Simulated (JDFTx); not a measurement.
Crystal: AgI.

```
I Ag
1.0
     0.00000    3.23650    3.23650
     3.23650    0.00000    3.23650
     3.23650    3.23650    0.00000
I Ag
1 1
Direct
  0.75000 0.75000 0.75000
  0.00000 0.00000 0.00000
```

Measurements of this composition are mostly on another form, of space group No. 229.

| Property | Result |
| --- | --- |
| Program | JDFTx 1.7.0 (patched build) |
| Task | single point |
| Functional | PBE |
| Potentials or basis | PseudoDojo-SR-PBE-0.5-standard |
| Cutoff | 1116 eV |
| Density cutoff | 8925 eV |
| k mesh | 7 × 7 × 7 |
| Occupations | fermi-dirac, width 0.05 eV |
| Spin | no spin polarisation |

On this cell: pressure 2.1 GPa; largest force zero by symmetry; band gap on the k mesh 1.33 eV, direct.

The same run follows on a disturbed copy (atoms moved at random, drawn with an rms of 0.05 Å):

```xyz
2
Lattice="0.0000 3.2365 3.2365 3.2365 0.0000 3.2365 3.2365 3.2365 0.0000" Properties=species:S:1:pos:R:3 pbc="T T T"
I     4.8539    4.8442    4.8649
Ag   -0.0463   -0.0280   -0.0167
```

Question: What changes?

Answer: The energy moves by +2.1 meV/atom; pressure 2.1 GPa; largest force 0.156 eV/Å; band gap on the k mesh 1.30 eV, direct.

Forces on the atoms (eV/Å):
```
I   -0.121 -0.059 -0.078
Ag   0.121  0.059  0.078
```

Stress tensor (GPa, compression positive):
```
2.09 0.33 0.24
0.33 2.11 0.53
0.24 0.53 2.10
```

Caveats: spin-orbit coupling is left out, which moves the levels of the heavy elements; the empty levels aren't tightly converged (some runs).

Of two timed runs behind this (PBE single point; inputs of 2 atoms), the shorter took 2.3 min of wall time and the longer 19 min, on one thread of Arm Neoverse V2. Launch command: `jdftx -c 1 -i AgI.in -o AgI.out`. The hosts were shared with other jobs.
